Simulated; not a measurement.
Ga2Se3 (Cc) from a database structure, relaxed with r2SCAN: it is monoclinic, Cc (No. 9); a = 6.723 Å, b = 11.815 Å, c = 6.693 Å, β = 108.6° in the conventional setting, 25.19 Å³ an atom. Ga is surrounded by 4 Se at 2.35–2.47 Å; Ga is surrounded by 4 Se at 2.34–2.46 Å; Se is surrounded by 3 Ga at 2.46 Å; Se is surrounded by 2 Ga at 2.34–2.35 Å; Se is surrounded by 3 Ga at 2.45–2.47 Å. The primitive cell holds 10 atoms in 251.89 Å³. The values are computed, spin-unpolarised, and not measurements.

Computed values: PBE gives a gap of 1.18 eV and PBE0 (25 % exact exchange) 2.77 eV; one over PBE's mean ε∞ is 0.128. HSE06 (4×4×2) gives a least gap of 2.11 eV, direct.

**Question.** What is the density?

**Answer.** The cell holds 4 Ga, 6 Se: M = 4×69.723 + 6×78.971 = 752.72 u in V = 251.89 Å³. ρ = 1.66054 × M/V = 1.66054 × 752.72/251.89 = 4.962 g/cm³, for the static r2SCAN lattice.

**Question.** Taking the gap as linear in the share of unscreened exchange, estimate the gap of the hybrid whose share is 1/ε∞.

**Answer.** The slope is (2.77 − 1.18)/0.25 = 6.36 eV per unit share, so E_g ≈ 1.18 + 6.36 × 0.128 = 1.99 eV. The run with that share gives 1.96 eV (4×4×2 mesh), -0.03 eV from the straight line.

**Question.** At what wavelength does absorption set in by HSE06, excitons left aside?

**Answer.** λ = 1239.84 eV nm/E: 588 nm for the least gap. The direct edge lies in the visible range.

Spin-orbit coupling is left out.

The meshes of the hybrids are coarse, so their gaps aren't converged to the digits shown.

Time and hardware: 8 timed runs behind this (inputs of 10 atoms; 1 unconverged or failed) lasted 29 s to 6.2 min of wall time each (median 2.8 min), on 2 threads of AMD EPYC 7R13 (Zen 3), plus one NVIDIA H100 GPU for 3 of the runs. Among them: PBE band structure, 50 s on 2 threads; r2SCAN relaxation, 3.4 min on 2 threads. Each time covers all that its run computed. The hosts were shared, so the times are rough. The program was a development build.
